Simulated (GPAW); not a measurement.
Crystal: TiTe2.

```
Te Ti
1.0
     3.77700    0.00000    0.00000
    -1.88850    3.27098    0.00000
     0.00000    0.00000    6.49800
Te Ti
2 1
Direct
  0.33333 0.66667 0.73720
  0.66667 0.33333 0.26280
  0.00000 0.00000 0.00000
```

```yaml
Program: GPAW 26.7.0
Task: relaxation of cell and atoms
Functional: PBEsol
Potentials_or_basis: PAW data sets generated in the run's folder for this functional
Cutoff: 600 eV
Basis: pw
k_mesh: 6 × 6 × 3
Occupations: fermi-dirac, width 0.05 eV
Spin: no spin polarisation
```

At the start: pressure -2.7 GPa; volume 26.76 Å³/atom.

How do energy, volume and symmetry change on relaxing?

Over 8 steps the energy falls by 10.2 meV/atom and the volume is 25.26 Å³/atom (-5.6 %); space group P-3m1 (No. 164, to 0.05 Å).

Step by step:
| step | energy change (eV) | largest force (eV/Å) | pressure (GPa) | volume (Å³) |
| --- | --- | --- | --- | --- |
| 1 | 0.0000 | 0.1923 | -2.74 | 80.28 |
| 2 | -0.0086 | 0.1140 | -2.27 | 79.76 |
| 3 | -0.0228 | 0.1986 | -0.22 | 77.62 |
| 4 | -0.0237 | 0.1835 | -0.23 | 77.53 |
| 5 | -0.0289 | 0.0101 | 0.01 | 75.86 |
| 6 | -0.0291 | 0.0099 | -0.02 | 75.90 |
| 7 | -0.0306 | 0.0043 | -0.16 | 75.98 |
| 8 | -0.0307 | 0.0002 | -0.10 | 75.77 |

Final structure:
```
Te Ti
1.0
     3.71557    0.00000    0.00000
    -1.85778    3.21778    0.00000
     0.00000    0.00000    6.33730
Te Ti
2 1
Direct
  0.33333 0.66667 0.73191
  0.66667 0.33333 0.26809
  0.00000 0.00000 0.00000
```

Caveat: the real-space grid changes only in steps as the cell moves; this functional lacks dispersion, which binds the layers, so the pressure and a relaxed spacing across them are unreliable.

Timing: the PBEsol cell relaxation behind this (3 atoms in its input) took 2.3 min on one thread of Arm Neoverse V2. The host was shared with other jobs.
